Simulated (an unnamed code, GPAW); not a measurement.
NbCu3Te4: GLLB-SC, run from Python

These are simulated results from GPAW 26.7.0, not measurements. The cell began as a database structure and was relaxed with r2SCAN in plane waves (unnamed code). It may be hypothetical. All runs are without spin polarisation.

Space group P-43m (No. 215), cubic; a = 5.964 Å in the conventional setting, 26.52 Å³ an atom. Nb has 4 Te at 2.65 Å; Cu has 4 Te at 2.61 Å; Te has 3 Cu at 2.61 Å and 1 Nb at 2.65 Å.

GLLB-SC is a model potential. Its fundamental gap is the Kohn-Sham gap plus a derivative discontinuity, which the script evaluates at the band edges among the listed k points. Its total energy isn't variational and serves nothing here.

run.py reads:

```python
import json
from ase import Atoms
from gpaw import GPAW, PW, FermiDirac

atoms = Atoms(['Nb', 'Cu', 'Cu', 'Cu', 'Te', 'Te', 'Te', 'Te'],
              cell=[[5.96388678, 0.0, 0.0], [0.0, 5.96388678, 0.0], [0.0, 0.0, 5.96388678]],
              scaled_positions=[[0.0, 0.0, 0.0], [0.0, 0.0, 0.5], [0.0, 0.5, 0.0], [0.5, 0.0, 0.0], [0.743471181, 0.743471181, 0.256528819], [0.743471181, 0.256528819, 0.743471181], [0.256528819, 0.743471181, 0.743471181], [0.256528819, 0.256528819, 0.256528819]],
              pbc=True)
calc = GPAW(mode=PW(400), xc='GLLBSC', kpts={'size': (4, 4, 4), 'gamma': True},
            occupations=FermiDirac(0.02), maxiter=100, legacy_gpaw=True, txt='gpaw.txt')
atoms.calc = calc
res = {'energy': atoms.get_potential_energy(force_consistent=True)}
res['electrons'] = calc.get_number_of_electrons()
res['k'] = calc.get_ibz_k_points().tolist()
res['levels'] = [calc.get_eigenvalues(kpt=i).tolist() for i in range(len(res['k']))]
points = [[0.0, 0.0, 0.0], [0.0, 0.5, 0.0], [0.5, 0.5, 0.0], [0.5, 0.5, 0.5], [0.0, 0.0, 0.5], [0.5, 0.5, 0.2]]
bands = calc.fixed_density(kpts=points, symmetry='off', nbands=round(res['electrons']) // 2 + 6, convergence={'bands': -2}, txt='bands.txt')
res['points'] = [bands.get_eigenvalues(kpt=i).tolist() for i in range(len(points))]
homo, lumo = bands.get_homo_lumo()
potential = calc.hamiltonian.xc.response.calculate_discontinuity_potential(homo, lumo)
res['discontinuity'] = bands.hamiltonian.xc.response.calculate_discontinuity(potential)
json.dump(res, open('results.json', 'w'))
print('free energy (eV):', round(res['energy'], 5))
```

Command: `python run.py`.

The log gpaw.txt, trimmed of paths, versions and times, then the last line on the terminal. An iter line gives the energy in eV and the logarithms of the changes of orbitals (plane waves alone) and density (c: converged):

```
___ ___ ___ _ _ _
 |   |   |_  | | | |

 | | | | | . | | | |

 |__ |  _|___|_____|  26.7.0
 |___|_|

Input parameters:
  kpts: {gamma: True,
         size: (4, 4, 4)}
  maxiter: 100
  mode: {ecut: 400.0,
         name: pw}
  occupations: {fixmagmom: False,
                name: fermi-dirac,
                width: 0.02}
  xc: GLLBSC

System changes: positions, numbers, cell, pbc, initial_charges, initial_magmoms

Initialize ...

species:
  Nb:
    name:    Niobium
    Z:       41.0
    valence: 13
    core:    28
    charge:  0.0  # [|e|]
    compensation charges:
      type: gauss
      rc: 0.40  # [Å]
      lmax: 2
    cutoffs:
      filter: 2.35  # [Å]
      core: 1.51  # [Å]
    projectors
    | kind |    occ | energy [eV] | rcut [Å] |

    |------|--------|-------------|----------|

    |   4s |  2.000 |     -59.170 |    1.323 |

    |   5s |  1.000 |      -5.831 |    1.323 |

    |   4p |  6.000 |     -35.567 |    1.323 |

    |   5p |  0.000 |      -2.401 |    1.323 |

    |   4d |  4.000 |      -4.656 |    1.244 |

    |    d |        |      22.556 |    1.244 |

    Using partial waves for Nb as LCAO basis

  Cu:
    name:    Copper
    Z:       29.0
    valence: 11
    core:    18
    charge:  0.0  # [|e|]
    compensation charges:
      type: gauss
      rc: 0.33  # [Å]
      lmax: 2
    cutoffs:
      filter: 2.06  # [Å]
      core: 2.38  # [Å]
    projectors
    | kind |    occ | energy [eV] | rcut [Å] |

    |------|--------|-------------|----------|

    |   4s |  1.000 |      -7.104 |    1.164 |

    |   4p |  0.000 |      -2.358 |    1.164 |

    |   3d | 10.000 |      -8.481 |    1.058 |

    |    s |        |      20.107 |    1.164 |

    |    p |        |      24.854 |    1.164 |

    |    d |        |      18.730 |    1.058 |

    Using partial waves for Cu as LCAO basis

  Te:
    name:    Tellurium
    Z:       52.0
    valence: 6
    core:    46
    charge:  0.0  # [|e|]
    compensation charges:
      type: gauss
      rc: 0.36  # [Å]
      lmax: 2
    cutoffs:
      filter: 2.09  # [Å]
      core: 3.17  # [Å]
    projectors
    | kind |    occ | energy [eV] | rcut [Å] |

    |------|--------|-------------|----------|

    |   5s |  2.000 |     -17.259 |    1.180 |

    |   5p |  4.000 |      -8.515 |    1.196 |

    |    s |        |       9.952 |    1.180 |

    |    p |        |      18.697 |    1.196 |

    |    d |        |       0.000 |    1.238 |

    Using partial waves for Te as LCAO basis

Reference energy: -977646.494650  # eV

Spin-paired calculation

Convergence criteria:
 Maximum [total energy] change in last 3 cyles: 0.0005 eV / valence electron
 Maximum integral of absolute [dens]ity change: 0.0001 electrons / valence electron
 Maximum integral of absolute [eigenst]ate change: 4e-08 eV^2 / valence electron
 Maximum number of scf [iter]ations: 100
 (Square brackets indicate name in SCF output, whereas a 'c' in
 the SCF output indicates the quantity has converged.)

Symmetries present (total): 24

  ( 1  0  0)  ( 1  0  0)  ( 1  0  0)  ( 1  0  0)  ( 0  1  0)  ( 0  1  0)
  ( 0  1  0)  ( 0  0  1)  ( 0  0 -1)  ( 0 -1  0)  ( 1  0  0)  ( 0  0  1)
  ( 0  0  1)  ( 0  1  0)  ( 0 -1  0)  ( 0  0 -1)  ( 0  0  1)  ( 1  0  0)
[... 18 lines left out ...]
   2:     0.25000000    0.25000000    0.00000000         12/64
   3:     0.25000000    0.25000000    0.25000000          8/64
   4:     0.50000000    0.00000000    0.00000000          3/64
   5:     0.50000000    0.25000000    0.00000000         12/64
   6:     0.50000000    0.25000000    0.25000000         12/64
   7:     0.50000000    0.50000000    0.00000000          3/64
   8:     0.50000000    0.50000000    0.25000000          6/64
   9:     0.50000000    0.50000000    0.50000000          1/64

Wave functions: Plane wave expansion
  Cutoff energy: 400.000 eV
  Number of coefficients (min, max): 3824, 3900
  Pulay-stress correction: 0.000000 eV/Ang^3 (de/decut=0.000000)
  Using FFTW library
  ScaLapack parameters: grid=1x1, blocksize=None
  Wavefunction extrapolation:
    Improved wavefunction reuse through dual PAW basis

Occupation numbers: Fermi-Dirac:
  width: 0.0200  # eV

Eigensolver
   Davidson(niter=2)

Densities:
  Coarse grid: 28*28*28 grid
  Fine grid: 56*56*56 grid
  Total Charge: 0.000000

Density mixing:
  Method: separate
  Backend: msr1
  Linear mixing parameter: 0.05
  old densities: 10
  Width of damping distribution: 1.1
  Damping of long wavelength oscillations: 20

Hamiltonian:
  XC and Coulomb potentials evaluated on a 56*56*56 grid
  Using the GLLBSC Exchange-Correlation functional
  External potential:
    NoExternalPotential

XC parameters: GLLBSC functional being used consists of
  -----------------------------------------------------------------------
  | Weight | Module     | Description                                   |

  -----------------------------------------------------------------------
  |  1.000 | SCREENING  | GGA_X_PBE_SOL with 2 nearest neighbor stencil |

  |  1.000 | RESPONSE   | eps=0.0500 eV                                 |

  |  1.000 | XC         | GGA_C_PBE_SOL with 2 nearest neighbor stencil |

  -----------------------------------------------------------------------

Total number of cores used: 1

Number of atoms: 8
Number of atomic orbitals: 56
Number of bands in calculation: 46
Number of valence electrons: 70
Bands to converge: occupied

... initialized

Initializing position-dependent things.

Density initialized from atomic densities
Creating initial wave functions:
  46 bands from LCAO basis set

     .--------------.
    /|              |

   / |              |

  /  |  Te          |

 *   |              |

 |   |       Te     |

 |   |         Te   |

 Cu  .--------------.
 |  / Te           /
 | /u             /
 |/              /
 Nb------Cu-----*
Positions:
   0 Nb     0.000000    0.000000    0.000000    ( 0.0000,  0.0000,  0.0000)
   1 Cu     0.000000    0.000000    2.981943    ( 0.0000,  0.0000,  0.0000)
   2 Cu     0.000000    2.981943    0.000000    ( 0.0000,  0.0000,  0.0000)
   3 Cu     2.981943    0.000000    0.000000    ( 0.0000,  0.0000,  0.0000)
   4 Te     4.433978    4.433978    1.529909    ( 0.0000,  0.0000,  0.0000)
   5 Te     4.433978    1.529909    4.433978    ( 0.0000,  0.0000,  0.0000)
   6 Te     1.529909    4.433978    4.433978    ( 0.0000,  0.0000,  0.0000)
   7 Te     1.529909    1.529909    1.529909    ( 0.0000,  0.0000,  0.0000)

Unit cell:
           periodic     x           y           z      points  spacing
  1. axis:    yes    5.963887    0.000000    0.000000    28     0.2130
  2. axis:    yes    0.000000    5.963887    0.000000    28     0.2130
  3. axis:    yes    0.000000    0.000000    5.963887    28     0.2130

  Lengths:   5.963887   5.963887   5.963887
  Angles:   90.000000  90.000000  90.000000

Effective grid spacing dv^(1/3) = 0.2130

iter:   1   -41.341045
iter:   2   -39.775288   -0.61  -1.22
iter:   3   -39.451249   -0.78  -1.23
iter:   4   -39.039579   -1.50  -1.40
iter:   5   -39.210362   -2.39  -1.62
iter:   6   -39.803628   -1.51  -1.74
iter:   7   -39.447622   -2.49  -1.61
iter:   8   -39.503772   -2.75  -2.09
iter:   9   -39.494752   -3.18  -2.24
iter:  10   -39.481911c  -4.27  -2.51
iter:  11   -39.483596c  -4.48  -2.88
iter:  12   -39.506655c  -4.37  -2.86
iter:  13   -39.513524c  -4.75  -2.83
iter:  14   -39.497766c  -4.93  -2.99
iter:  15   -39.494876c  -5.57  -3.39
iter:  16   -39.503568c  -6.30  -3.73
iter:  17   -39.502865c  -6.43  -3.88
iter:  18   -39.503486c  -6.72  -4.32c
iter:  19   -39.502992c  -7.32  -4.87c
iter:  20   -39.503700c  -7.77c -4.79c

Converged after 20 iterations.

Energy contributions relative to reference atoms: (reference = -977646.494650)

Kinetic:        +85.014863
Potential:      -87.364900
External:        +0.000000
XC:             -34.942882
Entropy (-ST):   -0.000000
Local:           -2.210781
SIC:             +0.000000
--------------------------
Free energy:    -39.503700
Extrapolated:   -39.503700

GLLBSC response reference energy: 3.99837 eV (from HOMO)

Showing only first 2 kpts
 Kpt  Band  Eigenvalues  Occupancy
  0    33      3.50460    2.00000
  0    34      3.50460    2.00000
  0    35      5.34741    0.00000
  0    36      5.34741    0.00000

  1    33      3.47442    2.00000
  1    34      3.47442    2.00000
  1    35      5.24212    0.00000
  1    36      5.64839    0.00000

Fermi level: 4.42155

Gap: 1.131 eV
Transition (v -> c):
  (s=0, k=9, n=34, [0.50, 0.50, 0.50]) -> (s=0, k=4, n=35, [0.50, 0.00, 0.00])
Direct/indirect transitions are different
Direct gap: 1.600 eV
Transition at: (s=0, k=8, n=34, [0.50, 0.50, 0.25])

free energy (eV): -39.5037
```

The gap in the log is over the mesh alone; results.json adds the listed points. GLLB-SC gives a gap of 1.58 eV (1.131 eV Kohn-Sham over the listed points plus 0.447 eV discontinuity). On the same cell, plane-wave PBE (unnamed code, 4×4×4 k points and the special points) gives a gap of 0.97 eV and r2SCAN a gap of 1.12 eV; on shared hosts these took about 23 and 45 core-seconds on the 8-atom cell. Spin-orbit coupling, left out in all these runs, can cut or reorder the gap by tenths of an eV, up to about 1 eV with Pb or Bi.

No spin-orbit coupling is included; it can move band edges with weight on the heavy atoms by tenths of an eV.
